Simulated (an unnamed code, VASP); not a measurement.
## AlAs: VASP beside the unnamed code

```xyz
4
Lattice="3.9451 0.0000 0.0000 -1.9726 3.4166 0.0000 0.0000 0.0000 6.8783" Properties=species:S:1:pos:R:3 pbc="T T T"
Al    0.0000    2.2777    0.0674
Al    1.9726    1.1389    3.5066
As    0.0000    2.2777    2.5188
As    1.9726    1.1389    5.9580
```

Alike in both runs: task single point; functional PBEsol; k mesh 9 × 9 × 4; occupations gaussian, width 0.02 eV; no spin polarisation.

|  | VASP | unnamed code |
| --- | --- | --- |
| version | VASP 6.6.1 | unnamed code |
| potentials or method | VASP PAW PBE potentials, release 64 (Al, As) | scalar-relativistic, plane waves, PAW |
| plane-wave cutoff (eV) | 520 | 420 |
| valence electrons in the cell | 16 | 36 |

|  | VASP | unnamed code | unnamed code less VASP |
| --- | --- | --- | --- |
| gap on the k mesh at the Fermi level (eV) | 1.24 | 1.22 | -0.012 |
| least direct gap on the mesh (eV) | 1.24 | 1.22 | -0.012 |
| pressure (GPa) | -1.1 | -1.4 | -0.27 |
| largest component of the traceless stress (GPa) | 2.64 | 2.66 | +0.023 |
| rms of the force components (eV/Å) | 0.373 | 0.374 | +0.0004 |

Atom by atom the forces differ by 0.000 eV/Å (rms over components). The two sets of potentials don't hold the same shells in valence.

Caveats: the PAW data sets were made with another functional, which shifts forces and pressure a little (VASP); an odd mesh through Γ misses points on the zone boundary, where band edges often lie.

How long it took:

|  | VASP | unnamed code |
| --- | --- | --- |
| wall time | not given | 11 s |
| run on | 1 core | 1 thread |
| processor | Intel Xeon Platinum 8259CL (Skylake/Cascade Lake) | not recorded |
| launch command | `mpirun -np 1 vasp_std > vasp.out` | `dft run input.yaml --threads 1 --pin off --max-ram 1331MiB --backend cpu --events-out ev --progress --plain --runs-dir out` |

Each time is that of a single run on a shared host, so it is rough. A run may also have computed things that aren't shown. The unnamed code was a development build.
